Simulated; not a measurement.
MnBr2 as a host for Na

All numbers below come from an electronic-structure code, DFT r2SCAN, scalar-relativistic, plane waves, PAW.

Cutoff 500 eV; k points 6×6×4 on the computed 3-atom cell (Γ-centred); Gaussian smearing, width 0.02 eV; collinear spin from starting moments 4.97 0 0 μB for the host; each changed cell takes a mesh and smearing chosen by its own gap and starts from the host's moments or customary ones, or runs without spin. Cells and atoms are relaxed to the nearest stationary point that keeps the symmetry of their start (forces under 0.02 to 0.04 eV/Å, stress under 0.1 to 0.2 GPa); energies are at zero smearing, without zero-point or thermal terms.

Relaxed host (gap on the mesh 2.63 eV):

```yaml
crystal:
  lattice:
    - [3.86995, 0.00000, 0.00000]
    - [-1.93497, 3.35147, 0.00000]
    - [0.00000, 0.00000, 6.51267]
  atoms:
    - { symbol: Mn, position: [0.00000, 0.00000, 0.00000] }
    - { symbol: Br, position: [0.33333, 0.66667, 0.23154] }
    - { symbol: Br, position: [0.66667, 0.33333, 0.76846] }
```

Cases: (1) 1 Na in a 1×1×1 repeat of the cell, at (0.000 0.000 0.500) in fractions of that repeat, 2.84 Å from the nearest atom of the relaxed host.

The table gives the energy per Na taken from Na metal (negative: uptake is favourable), the mean voltage, the swelling and the final surroundings.

| case | formula | energy per Na (eV) | mean voltage (V) | ΔV (%) | principal strains (%) | nearest host atoms of the first Na | gap (eV) | moment (μB/cell) |
| --- | --- | --- | --- | --- | --- | --- | --- | --- |
| 1 | NaMnBr2 | 0.17 | -0.17 | +14.2 | +6.6 +6.6 +0.4 | 8 (BrMn) from 2.99 Å | 0 | 4.1 |

Each ion keeps what symmetry its start has, so a lower place off a symmetric site can be missed, above all for H.

Voltages count 1 electron per Na and hold for the ions inside the host, not for its break-up into other phases.

Relaxed structure of case 1:

```
Mn Br Na
1.0
     4.12696    0.00000    0.00000
    -2.06348    3.57405    0.00000
     0.00000    0.00000    6.54039
Mn Br Na
1 2 1
Direct
  0.00000 0.00000 0.00000
  0.33333 0.66667 0.22340
  0.66667 0.33333 0.77660
  0.00000 0.00000 0.50000
```

The state reached may not be the lowest one. The cell holds one magnetic atom, so it can only be ferromagnetic; an antiferromagnetic order may lie lower. Each cell of MnBr2 holds layers, and where no dispersion correction was added their binding is poorly described.

Cost: 2 runs of about 2.9 core-minutes in all, on Intel Xeon Platinum 8581C (Emerald Rapids) (shared hosts).